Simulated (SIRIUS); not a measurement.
CsH in SIRIUS: convergence with wave cutoff

Crystal: CsH.

```xyz
2
Lattice="3.8184 0.0000 0.0000 0.0000 3.8184 0.0000 0.0000 0.0000 3.8184" Properties=species:S:1:pos:R:3 pbc="T T T"
Cs    0.0000    0.0000    0.0000
H     1.9092    1.9092    1.9092
```

The cell comes from a database or a generator and needn't be the stable form of this composition.

```yaml
Program: SIRIUS 7.10.0
Task: single point
Functional: PBE
Potentials_or_basis: SSSP 1.3.0 PBE efficiency
Cutoff: 207 eV
Density_cutoff: 1661 eV
k_mesh: 7 × 7 × 7
Occupations: cold, width 0.05 eV
Spin: no spin polarisation
```

These are the settings of the first run; the series varies wave cutoff, with any setting tied to it.

Hardware: 1 thread of Arm Neoverse V1, with other jobs on the host.

Question: The values tried are 206.9 eV, 298 eV, 405.6 eV, 529.8 eV, 670.5 eV, 827.8 eV, 1094.7 eV, 1398.9 eV, loosest first. From which on does the gap on the mesh stay within 0.01 eV of the tightest run that finished?

Answer: From 405.6 eV on.

```
wave cutoff  energy less the tightest run (meV/atom)  pressure (GPa)  gap on the mesh (eV)  SCF cycles  CPU time (s)  peak memory (GiB)
   206.9 eV                                   126.30           -0.80                 3.030          18           5.1               0.12
     298 eV                                    45.20           -0.19                 3.065          20           8.1               0.14
   405.6 eV                                    13.62            0.08                 3.074          17            11               0.19
   529.8 eV                                     3.40            0.24                 3.077          18            12               0.26
   670.5 eV                                     0.67            0.29                 3.077          18            19               0.33
   827.8 eV                                     0.21            0.31                 3.078          18            25               0.42
  1094.7 eV                                     0.10            0.31                 3.078          18            39               0.59
  1398.9 eV                                     0.00            0.31                 3.078          18            52               0.81
```

Against the tightest run, the energy stays within 1 meV/atom from 670.5 eV on; the pressure stays within 0.1 GPa from 529.8 eV on. The tightest run that finished is the yardstick and may itself not be fully converged.

Caveat, for the tightest run too: spin-orbit coupling is left out, which moves the levels of the heavy elements; an odd mesh through Γ misses points on the zone boundary, where band edges often lie.
